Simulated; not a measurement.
# Te2Mo: relaxation of cell and atoms with RPBE

Aim: the relaxation of cell and atoms of Te2Mo with RPBE.

Everything below comes from runs of the program. Logs are shortened: lines on timing, memory, paths and dates and some standing lists are left out, and cuts for length are marked.

### Step 1. Starting point

The cell holds a slab with vacuum, 9 atoms: a = 3.562 Å, b = 3.562 Å, c = 31.563 Å, α = 90.00°, β = 90.00°, γ = 120.00°.

### Step 2. Relaxation of cell and atoms, RPBE

File input.yaml:

```yaml
crystal:
  lattice:
    - [3.5624185427, 0.0, 0.0]
    - [-1.7812092714, 3.0851449569, 0.0]
    - [0.0, 0.0, 31.56326574]
  atoms:
    - { symbol: Te, position: [0.0, 0.0, 0.05676208] }
    - { symbol: Te, position: [0.3333333333, 0.6666666667, 0.28898622] }
    - { symbol: Te, position: [0.3333333333, 0.6666666667, 0.82440425] }
    - { symbol: Te, position: [0.3333333333, 0.6666666667, 0.17559575] }
    - { symbol: Te, position: [0.3333333333, 0.6666666667, 0.71101378] }
    - { symbol: Te, position: [0.0, 0.0, 0.94323792] }
    - { symbol: Mo, position: [0.3333333333, 0.6666666667, 0.0] }
    - { symbol: Mo, position: [0.0, 0.0, 0.23230601] }
    - { symbol: Mo, position: [0.0, 0.0, 0.76769399] }
hamiltonian:
  xc: rpbe
  pseudopotentials: { kind: paw }
kpoints:
  mp_grid: { grid: [9, 9, 1] }
scf:
  occupations: { method: fermi_dirac, width: 0.05 }
output:
  forces: true
  stress: true
  eigenvalues: true
  write_density: true
  write_potential: true
  elf: true
  volumetric_format: npy
relax:
  f_tol: 0.01
  max_steps: 40
  cell: { stress_tol: 0.05 }
```

Potentials or basis: built-in PAW.

Command:

```
> dft run input.yaml --threads 4 --pin off --max-ram 11264MiB --backend cpu --events-out ev --progress --plain --runs-dir out
```

What it wrote:

```text
Warning: RAYON_NUM_THREADS=4 ignored (pool sized by the plan → 4); use --threads N
Engine: dft, x86_64-unknown-linux-gnu
Pseudopotentials: kind: paw
Pseudopotential: Te, paw, valence charge 16, recommended cutoff 420 eV (normal), Te.paw
Pseudopotential: Mo, paw, valence charge 14, recommended cutoff 420 eV (normal), Mo.paw
Functional definition: RPBE
  parameter kappa = 0.804
  parameter beta = 0.06672455060314922
  exchange = rpbe_x(kappa = kappa, mu = beta*pi^2/3)
  correlation = pbe_c(beta = beta)
Crystal: 9 atoms, lattice volume = 346.899 Å³
Basis set: ecut = 420 eV, 6699 PW (Γ), exchange–correlation on 48×48×432 points (8 copies of the dense FFT grid, shifted against one another)
Bands: 83, of which v1, the nominal top of the filled ones, is band 69 counted from 1 (68 counted from 0)
Symmetry: 12 space group operations
Space group: P-6m2 (ITA 187), of the structure as read, at distance tolerance 7.0e-5 Å
k-points: 12 of 81 (time reversal used)
Non-local potential: Te, projectors of the file, l = 0: 2, l = 1: 2, l = 2: 2, l = 3: 2
Non-local potential: Mo, projectors of the file, l = 0: 3, l = 1: 2, l = 2: 2, l = 3: 1
PAW form: soft (Blöchl's): semilocal exchange-correlation on the pseudo side does not see the compensation charge
PAW frozen core: Te, regenerated for the run's functional, and the local potential with it (the file was generated under x = pbe(κ = 0.804, μ = 0.2195149727645171), c = pbe(β = 0.06672455060314922))
PAW frozen core: Mo, regenerated for the run's functional, and the local potential with it (the file was generated under x = pbe(κ = 0.804, μ = 0.2195149727645171), c = pbe(β = 0.06672455060314922))
PAW one-centre angular grid: Te, 590 points (default); XC on 64 Gauss nodes
PAW one-centre angular grid: Mo, 590 points (default); XC on 64 Gauss nodes
Initial density: superposition of atomic densities (neutral atoms: chi_scale 0, normalization atom), corrected by the library's trained network
Initial wavefunctions: pseudopotential atomic-orbital guess
Functional: x = rpbe, c = pbe(β = 0.06672455060314922)
SCF iter   1: F=—  HF=-56824.382237 eV  |F-HF|=—  |Δ(HF+E_count)|=         —  Δρ=4.19e-3  dr2=1.23e-1  ethr=1.77e-3  ⟨swp⟩=8.5  Hψ=3993  notcnv=0  defer=2
preconditioner: auto → Resta (q_TF=auto, 2.340 Å⁻¹)  ε∞=5.3  [insulator: Δε(μ)=0.953 eV  Ē_g=7.044 eV  σ=0.050 eV  W_gap=1.00  n_scr=88 (ndim 8)  ℏωp=14.7 eV  f_vac=0.327  D(μ)=0.00/eV (n_scr^D=0)  ε∞_Penn≈5.3  vacuum switching on, ρ_ref=3.6e-3 e/Å³]
SCF iter   2: F=—  HF=-56824.387879 eV  |F-HF|=—  |Δ(HF+E_count)|=   5.64e-3  Δρ=2.45e-3  dr2=2.86e-2  ethr=8.91e-5  ⟨swp⟩=2.7  Hψ=1620  notcnv=0  defer=36
SCF iter   3: F=—  HF=-56824.389637 eV  |F-HF|=—  |Δ(HF+E_count)|=   1.76e-3  Δρ=1.52e-3  dr2=4.74e-3  ethr=2.07e-5  ⟨swp⟩=2.0  Hψ=1120  notcnv=0  defer=36
SCF iter   4: F=—  HF=-56824.393151 eV  |F-HF|=—  |Δ(HF+E_count)|=   3.51e-3  Δρ=6.49e-4  dr2=3.46e-3  ethr=3.43e-6  ⟨swp⟩=2.0  Hψ=1230  notcnv=0  defer=36
SCF iter   5: F=—  HF=-56824.393316 eV  |F-HF|=—  |Δ(HF+E_count)|=   1.66e-4  Δρ=1.25e-4  dr2=1.03e-4  ethr=2.51e-6  ⟨swp⟩=2.0  Hψ=1102  notcnv=0  defer=36
SCF iter   6: F=—  HF=-56824.393381 eV  |F-HF|=—  |Δ(HF+E_count)|=   6.51e-5  Δρ=5.70e-5  dr2=2.65e-5  ethr=7.45e-8  ⟨swp⟩=2.3  Hψ=1298  notcnv=0  defer=36
SCF iter   7: F=—  HF=-56824.393638 eV  |F-HF|=—  |Δ(HF+E_count)|=   2.57e-4  Δρ=3.45e-5  dr2=1.19e-5  ethr=1.92e-8  ⟨swp⟩=2.1  Hψ=1299  notcnv=0  defer=36
SCF iter   8: F=—  HF=-56824.393638 eV  |F-HF|=—  |Δ(HF+E_count)|=   4.72e-7  Δρ=1.96e-5  dr2=3.74e-6  ethr=8.63e-9  ⟨swp⟩=2.0  Hψ=1206  notcnv=0  defer=36
SCF iter   9: F=—  HF=-56824.393638 eV  |F-HF|=—  |Δ(HF+E_count)|=   3.73e-7  Δρ=5.77e-6  dr2=2.13e-7  ethr=2.71e-9  ⟨swp⟩=2.0  Hψ=1212  notcnv=0  defer=36
SCF iter  10: F=-56824.393638 eV  HF=-56824.393638 eV  |F-HF|=1.99e-8  |Δ(HF+E_count)|=   2.72e-7  Δρ=1.68e-6  dr2=2.30e-8  ethr=7.25e-11  ⟨swp⟩=17.9  Hψ=7438  notcnv=0
SCF 1 converged in 10 iterations: F = -56824.393638 eV  dr2 = 2.30e-8
[... 289 lines left out ...]
Fermi energy:    5.952673 eV
--- Per-component energies (eV) ---
  E_band       = -2658.949918
  E_kinetic    = 2402.497562
  E_local      = -53927.530692  (includes V_loc(G=0)·N_el)
  E_nonlocal   = -1438.256114
  E_hartree    = 27160.480944
  E_xc         = -1295.678994
  E_vxc        = -1308.102522  (∫ρ·V_xc dr)
  E_paw        = -37653.524481  (= ΣΔE_a)
  E_vpaw       = -2708.517305  (= ΣTr[D̂ρ^β])
  E_aug_tail   = -0.001131  (compensation charges beyond the density's cutoff)
  E_ewald      = 7927.931080
  E_core_change = -0.507154  (= ΣΔE_core)
  E_smearing   = -0.000008  (= −TS)
  E_closure    = -0.000000  (closes the sum)
  Σ components = -56824.588989   (vs F -56824.588989, Δ=0.00e0)
--- Forces (eV/Å), atoms counted from 1 ---
  atom   1  Te     0.00000000     0.00000000    -0.00923694
  atom   2  Te    -0.00000000    -0.00000000    -0.00280869
  atom   3  Te    -0.00000000    -0.00000000    -0.00363236
  atom   4  Te    -0.00000000    -0.00000000     0.00363236
  atom   5  Te    -0.00000000    -0.00000000     0.00280869
  atom   6  Te     0.00000000     0.00000000     0.00923694
  atom   7  Mo    -0.00000000    -0.00000000     0.00000000
  atom   8  Mo     0.00000000     0.00000000    -0.00015016
  atom   9  Mo     0.00000000     0.00000000     0.00015016
  max |Σ_I F_I| component: 2.54e-17 eV/Å
--- Stress (GPa, compression-positive) ---
       -0.010248       0.000000       0.000000
        0.000000      -0.010248       0.000000
        0.000000       0.000000      -0.018804
  P = ⅓ Tr σ = -0.0131 GPa (-0.131 kbar)
--- Band table (eV; the first three rows and the last of 12) ---
  k-point 0: bands = ["-55.2999", "-55.2999", "-55.2999", "-31.1022", "-31.1022", "-31.1022", "-31.1022", "-31.1016", "-31.1016", "-31.0929", "-31.0929", "-31.0929", "-31.0929", "-31.0924", "-31.0924", "-31.0335", "-31.0335", "-31.0335", "-31.0335", "-31.0329", "-31.0329", "-31.0234", "-31.0234", "-31.0234", "-31.0234", "-31.0229", "-31.0229", "-31.0082", "-31.0082", "-31.0076", "-30.9997", "-30.9997", "-30.9992", "-29.4211", "-29.4211", "-29.4210", "-29.3245", "-29.3245", "-29.3245", "-29.3245", "-29.3243", "-29.3243", "-6.9588", "-6.9584", "-6.9566", "-6.0418", "-6.0403", "-6.0386", "0.6073", "0.6227", "0.6391", "3.7471", "3.7954", "3.7954", "3.7954", "3.7954", "3.7976", "3.7976", "3.8200", "3.8963", "4.5445", "4.5445", "4.5445", "4.5445", "4.5461", "4.5461", "5.0145", "5.0575", "5.0977", "8.3647", "8.3647", "8.3651", "8.3651", "8.3655", "8.3655", "8.6253", "8.6253", "8.6264", "8.6264", "8.6268", "8.6268", "9.3750", "9.7341"]
  k-point 1: bands = ["-55.2992", "-55.2992", "-55.2991", "-31.1011", "-31.1011", "-31.1006", "-31.0999", "-31.0999", "-31.0994", "-31.0944", "-31.0944", "-31.0939", "-31.0910", "-31.0910", "-31.0905", "-31.0344", "-31.0344", "-31.0338", "-31.0338", "-31.0338", "-31.0332", "-31.0261", "-31.0261", "-31.0255", "-31.0236", "-31.0236", "-31.0230", "-31.0074", "-31.0073", "-31.0068", "-30.9987", "-30.9987", "-30.9982", "-29.4147", "-29.4147", "-29.4146", "-29.3377", "-29.3377", "-29.3374", "-29.3269", "-29.3269", "-29.3267", "-6.8006", "-6.8002", "-6.7984", "-5.9317", "-5.9303", "-5.9287", "0.7818", "0.7970", "0.8133", "3.4347", "3.4349", "3.4369", "3.4585", "3.4996", "3.5404", "3.9242", "3.9242", "3.9264", "4.3365", "4.3365", "4.3381", "4.6440", "4.6705", "4.7033", "4.9918", "5.0257", "5.0554", "7.7970", "7.8010", "7.8182", "7.8287", "7.8635", "7.8897", "8.3011", "8.3025", "8.3033", "8.5011", "8.5022", "8.5029", "9.6251", "10.0197"]
  k-point 2: bands = ["-55.2972", "-55.2972", "-55.2971", "-31.0986", "-31.0986", "-31.0983", "-31.0983", "-31.0980", "-31.0979", "-31.0941", "-31.0941", "-31.0936", "-31.0862", "-31.0862", "-31.0857", "-31.0366", "-31.0366", "-31.0361", "-31.0344", "-31.0344", "-31.0339", "-31.0323", "-31.0323", "-31.0318", "-31.0240", "-31.0240", "-31.0235", "-31.0054", "-31.0054", "-31.0049", "-30.9960", "-30.9960", "-30.9955", "-29.3985", "-29.3985", "-29.3984", "-29.3709", "-29.3709", "-29.3706", "-29.3330", "-29.3330", "-29.3328", "-6.3559", "-6.3555", "-6.3538", "-5.6240", "-5.6228", "-5.6213", "1.2197", "1.2334", "1.2483", "2.5412", "2.5416", "2.5438", "2.8202", "2.8341", "2.8482", "3.8877", "3.8877", "3.8893", "4.2705", "4.2706", "4.2726", "4.3991", "4.4317", "4.4657", "4.7886", "4.8002", "4.8107", "6.9886", "7.0282", "7.0700", "7.4848", "7.5291", "7.5756", "7.6536", "7.6548", "7.6559", "8.7463", "8.7485", "8.7500", "10.1389", "10.4873"]
  k-point 11: bands = ["-55.2924", "-55.2924", "-55.2923", "-31.1030", "-31.1030", "-31.1024", "-31.0867", "-31.0867", "-31.0862", "-31.0835", "-31.0835", "-31.0831", "-31.0831", "-31.0831", "-31.0826", "-31.0501", "-31.0501", "-31.0496", "-31.0407", "-31.0407", "-31.0402", "-31.0281", "-31.0281", "-31.0278", "-31.0278", "-31.0276", "-31.0273", "-31.0025", "-31.0025", "-31.0019", "-30.9899", "-30.9899", "-30.9894", "-29.4169", "-29.4169", "-29.4166", "-29.3810", "-29.3810", "-29.3808", "-29.3601", "-29.3601", "-29.3601", "-4.8591", "-4.8591", "-4.8577", "-4.6088", "-4.6088", "-4.6081", "1.1091", "1.1096", "1.1114", "1.2235", "1.2235", "1.2244", "1.7820", "1.7830", "1.7851", "2.5296", "2.5300", "2.5304", "2.6073", "2.6076", "2.6077", "3.7421", "3.7428", "3.7428", "5.4414", "5.4431", "5.4455", "6.4575", "6.4575", "6.4587", "7.3316", "7.3472", "7.3619", "7.8496", "7.8502", "7.8503", "9.3110", "9.3132", "9.3146", "10.4152", "10.4791"]
--- Relaxed structure (14 steps of the walk, 13 accepted, 1 SCFs on fresh bases) ---
  F+E_penalty+E_count = -56824.58898923 eV   max|allowed force component| = 9.237e-3 eV/Å   (the final SCF, on the basis selected at the relaxed cell)
  cell:  # Å, volume = 378.2954 Å³
    - [3.590233297011521, 2.9092858604680164e-11, 0.0]
    - [-1.7951166485309558, 3.109233240710193, 0.0]
    - [0.0, 0.0, 33.88871368931123]
  atoms:
    - { symbol: Te, position: [-1.5407439555097887e-33, -2.17018904013385e-17, 0.05338196604206545] }
    - { symbol: Te, position: [0.3333333333333334, 0.6666666666666667, 0.3340293346322092] }
    - { symbol: Te, position: [0.3333333333333334, 0.6666666666666667, 0.772706912754634] }
    - { symbol: Te, position: [0.3333333333333334, 0.6666666666666667, 0.22729308724536584] }
    - { symbol: Te, position: [0.3333333333333334, 0.6666666666666667, 0.6659706653677905] }
    - { symbol: Te, position: [0.0, -2.17018904013385e-17, 0.9466180339579345] }
    - { symbol: Mo, position: [0.3333333333333334, 0.6666666666666667, -9.770702662977961e-20] }
    - { symbol: Mo, position: [3.0814879110195774e-33, -2.1701890401338494e-17, 0.2806622676619419] }
    - { symbol: Mo, position: [-1.5407439555097887e-33, -2.17018904013385e-17, 0.7193377323380583] }
```

It took 3.9 min on 4 threads of Intel Xeon Platinum 8259CL at 2.50GHz (Skylake/Cascade Lake), shared host; peak memory 1.2 GiB.

What came out:

| Property | Result |
| --- | --- |
| Free energy | -56824.5890 eV |
| Relaxed volume | 42.03 Å³/atom |
| Relaxed cell | a = 3.590 Å, b = 3.590 Å, c = 33.889 Å, α = 90.00°, β = 90.00°, γ = 120.00° |
| Space group after relaxing (to 0.05 Å) | P-6m2 (No. 187) |
| Energy gained by relaxing | 21.7 meV/atom |
| Ionic steps | 14 |
| Largest force after relaxing | 0.009 eV/Å |
| Band gap on the k mesh | 1.01 eV, direct |

Forces on the atoms (eV/Å):
```
Te   0.000  0.000 -0.009
Te   0.000  0.000 -0.003
Te   0.000  0.000 -0.004
Te   0.000  0.000  0.004
Te   0.000  0.000  0.003
Te   0.000  0.000  0.009
Mo   0.000  0.000  0.000
Mo   0.000  0.000  0.000
Mo   0.000  0.000  0.000
```

Step by step:
```tsv
step	energy change (eV)	largest force (eV/Å)	volume (Å³)
1	0.0000	0.3925	346.90
2	-0.0831	0.0305	362.71
3	-0.1165	0.0244	370.77
4	-0.1489	0.0256	383.15
5	-0.1623	0.1296	400.60
6	-0.1696	0.0253	395.62
7	-0.1728	0.0455	395.94
8	-0.1791	0.0271	393.81
9	-0.1836	0.0033	390.70
10	-0.1868	0.0106	387.73
11	-0.1891	0.0082	384.29
12	-0.1905	0.0065	381.43
13	-0.1914	0.0088	378.30
14	-0.1954	0.0092	378.30
```

Final structure:
```
Te Mo
1.0
     3.59023    0.00000    0.00000
    -1.79512    3.10923    0.00000
     0.00000    0.00000   33.88871
Te Mo
6 3
Direct
  0.00000 0.00000 0.05338
  0.33333 0.66667 0.33403
  0.33333 0.66667 0.77271
  0.33333 0.66667 0.22729
  0.33333 0.66667 0.66597
  0.00000 0.00000 0.94662
  0.33333 0.66667 0.00000
  0.00000 0.00000 0.28066
  0.00000 0.00000 0.71934
```

Caveat: odd divisions of the mesh miss points on the zone boundary, where band edges often lie, so the gap on the mesh can be too wide; the plane-wave basis is chosen anew once the cell has moved, so the energies of steps on either side of that aren't comparable; spin-orbit coupling is left out, which moves the levels of the heavy elements; the PAW data sets come from PBE, with cores solved anew for the run's functional, which leaves a small shift of forces and pressure. RPBE gaps usually lie below the measured ones, often by a third to a half.
